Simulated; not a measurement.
# CdS (Greenockite) under changes of volume

One of the cells (25.121 Å³/atom); the others are scaled copies at fixed shape and fractional positions:

```
CELL_PARAMETERS angstrom
4.15000 0.00000 0.00000
-2.07500 3.59401 0.00000
0.00000 0.00000 6.73700
ATOMIC_POSITIONS crystal
Cd 0.66667 0.33333 0.50000
Cd 0.33333 0.66667 0.00000
S 0.66667 0.33333 0.87500
S 0.33333 0.66667 0.37500
```

```yaml
Program: an electronic-structure code
Functional: r2SCAN-PBE
Potentials_or_basis: all-electron LAPW, point nuclei
Cutoff: 267 eV (chosen from the basis error)
Basis_error_allowed: 0.0005 eV/atom
k_mesh: 7 × 7 × 4
Occupations: fermi-dirac, width 0.05 eV
Spin: no spin polarisation
```

```csv
volume (Å³/atom),energy over the lowest point (meV/atom),pressure (GPa),gap on the mesh (eV),largest force (eV/Å)
23.614,16.47,4.1,2.24,0.089
24.116,6.22,2.5,2.19,0.085
24.618,?,?,?,?
25.121,0.00,-0.4,2.09,0.076
25.623,3.05,-1.6,2.05,0.072
26.126,9.64,-2.6,2.00,0.069
26.628,19.43,-3.6,1.95,0.065
```

Question: What does the run at 24.618 Å³/atom give?

Answer: Energy over the lowest point 0.90 meV/atom; pressure 1.0 GPa; gap on the mesh 2.14 eV; largest force 0.081 eV/Å.

Worked out: A Birch-Murnaghan fit of order 3 (a polynomial in V^(-2/3)) to the other rows has its minimum at 24.98 Å³/atom with B0 = V·E''(V) = 65 GPa and B' = 4.4 at fixed shape and positions, which overstates the stiffness. It gives 0.90 meV/atom at 24.618 Å³/atom, against the run's 0.90, and -dE/dV = 1.0 GPa, against 1.0. A straight line through the other rows of the gap, of slope -2.39 eV per unit of ln V (its deformation potential), gives 2.14 eV, against the run's 2.14.

Energies are extrapolated to zero smearing.

Spin-orbit coupling on Cd is left out.

Cost: 7 timed runs behind this (r2SCAN-PBE single point; inputs of 4 atoms) took 29 to 31 s of wall time each (median 30 s), on 2 threads of Arm Neoverse V2. Launch command: `dft run input.yaml --threads 2 --pin off --max-ram 6144MiB --backend cpu --events-out ev --progress --plain --runs-dir out`. The hosts were shared, and the program was a development build.
